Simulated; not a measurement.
## How long does this run take?

```yaml
crystal:
  lattice:
    - [3.200585441, -5.2030103318, 0.0]
    - [3.200585441, 5.2030103318, 0.0]
    - [-0.0023154977, 0.0, 6.3244148286]
  atoms:
    - { symbol: Sr, position: [0.32467598, 0.67532402, 0.5] }
    - { symbol: Sr, position: [0.67532402, 0.32467598, 0.5] }
    - { symbol: Sr, position: [0.5, 0.5, 0.0] }
    - { symbol: Zn, position: [0.69504021, 0.01988171, 0.13791778] }
    - { symbol: Zn, position: [0.01988171, 0.69504021, 0.13791778] }
    - { symbol: Zn, position: [0.30495979, 0.98011829, 0.86208222] }
    - { symbol: Zn, position: [0.98011829, 0.30495979, 0.86208222] }
    - { symbol: Zn, position: [0.13135131, 0.13135131, 0.35072904] }
    - { symbol: Zn, position: [0.86864869, 0.86864869, 0.64927096] }
    - { symbol: "N", position: [0.36215424, 0.02736528, 0.19694761] }
    - { symbol: "N", position: [0.02736528, 0.36215424, 0.19694761] }
    - { symbol: "N", position: [0.63784576, 0.97263472, 0.80305239] }
    - { symbol: "N", position: [0.97263472, 0.63784576, 0.80305239] }
    - { symbol: "N", position: [0.76136356, 0.76136356, 0.32172151] }
    - { symbol: "N", position: [0.23863644, 0.23863644, 0.67827849] }
kpoints:
  mp_grid: { grid: [5, 5, 5] }
scf:
  occupations: { method: fermi_dirac, width: 0.02 }
hamiltonian:
  xc: pbe
  pseudopotentials: { kind: paw_fr }
output:
  forces: true
  stress: true
  populations: true
  efg:
    quadrupole_moments_barn: { Sr: 0.305, Zn: 0.122, "N": 0.02044 }
    contact_densities: true
  write_density: true
  write_potential: true
  elf: true
  volumetric_format: npy
magnetization:
  noncollinear: true
  spin_orbit: true
```

```sh
dft run input.yaml --threads 1 --pin off --max-ram 3072MiB --backend cpu --events-out ev --progress --plain --runs-dir out
```

It runs on 1 thread of Arm Neoverse V1 (aarch64; 8 cores open to the job, memory cap 3.0 GiB, no GPU), a shared host with a load of 1.3 a core.

(1) How much time and memory should be set aside?

Results:

(1) About 15 min of wall time (15 min of CPU time) and 2.1 GiB. The run holds 132 valence electrons in 162 bands, about 4103 plane waves a k-point and 39 irreducible k-points, and took 12 SCF iterations. Times on a shared host vary by tens of per cent.
